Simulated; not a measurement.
**NaOH (P2_1/m) under strain**

A 6-atom cell of NaOH started from a crystallographic database with hydrogen sites as listed, relaxed with r2SCAN+rVV10. It is monoclinic, P2_1/m (No. 11); a = 3.327 Å, b = 3.469 Å, c = 5.141 Å, β = 101.3° in the conventional setting, 9.70 Å³ an atom. Na has 5 O at 2.31–2.50 Å and 3 H at 2.38–2.43 Å; H has 1 O at 0.96 Å and 3 Na at 2.38–2.43 Å; O has 1 H at 0.96 Å and 5 Na at 2.31–2.50 Å.

The axes x, y and z are those of this cell:
```
CELL_PARAMETERS angstrom
3.32582 0.00000 0.08434
0.00000 3.46910 0.00000
-1.13330 0.00000 5.01422
ATOMIC_POSITIONS crystal
Na 0.69197 0.75000 0.80112
Na 0.30803 0.25000 0.19888
H 0.00709 0.75000 0.41313
H 0.99291 0.25000 0.58687
O 0.79144 0.75000 0.25801
O 0.20856 0.25000 0.74199
```

Unstrained: The PBE gap is direct at Γ: 3.609 eV. With r2SCAN the gap is 4.297 eV and direct, at Γ. The HSE06 gap is direct at Γ: 5.371 eV. Meshes: PBE 8×8×6, r2SCAN 8×8×6, HSE06 4×4×4. Strains are changes of length per length, and xy shears are angles. After each strain the atoms were relaxed again with r2SCAN+rVV10 within the symmetry that the strain leaves, so tilts or polar shifts that break it weren't tested; points keep the names that they have in the unstrained zone. No spin polarisation and no zero-point or thermal motion.

Changes of the least gap in eV (an overlap counts as a negative gap):

| strain | volume change (%) | space group | PBE | r2SCAN | HSE06 |
| --- | --- | --- | --- | --- | --- |
| xy shear, engineering strain (angle) +5.79 % | -0.1 | P-1 | -0.004 | -0.006 | -0.006 |
| epitaxial +5.09 % in the xy plane, free normal strain -5.29 % | +4.6 | P2_1/m | -0.190 | -0.191 | -0.222 |
| uniaxial +1.53 % along y | +1.5 | P2_1/m | -0.037 | -0.036 | -0.044 |

Xy shear, engineering strain (angle) +5.79 %. HSE06: the gap goes from 5.371 to 5.365 eV (-0.006 eV). Stress change with PBE, compression positive: xx +0.42, yy +0.42, zz +0.08, xy -1.86 GPa.

Epitaxial +5.09 % in the xy plane, free normal strain -5.29 %. HSE06: the gap goes from 5.371 to 5.149 eV (-0.222 eV). Stress change with PBE, compression positive: xx -2.59, yy -2.57, zz -0.57, xz +1.04 GPa.

Uniaxial +1.53 % along y, other directions held. HSE06: the gap goes from 5.371 to 5.327 eV (-0.044 eV). Stress change with PBE, compression positive: xx -0.54, yy -1.23, zz -0.66, xz +0.15 GPa.

The meshes of the hybrids are coarse, so their gaps aren't converged to the digits shown.

Wall time of the runs with 6 atoms in the input: PBE single point (4 runs), 1.9 to 2.8 s each; r2SCAN single point (4 runs), 5.2 to 7.4 s each; HSE06 single point (4 runs), 17 to 23 s each. They ran on 4 threads of Arm Neoverse V2. Launch command: `dft run input.yaml --threads 4 --pin off --max-ram 4608MiB --backend cpu --events-out ev --progress --plain --runs-dir out`. Each time covers all that its run computed. The hosts were shared, so the times are rough. The program was a development build.
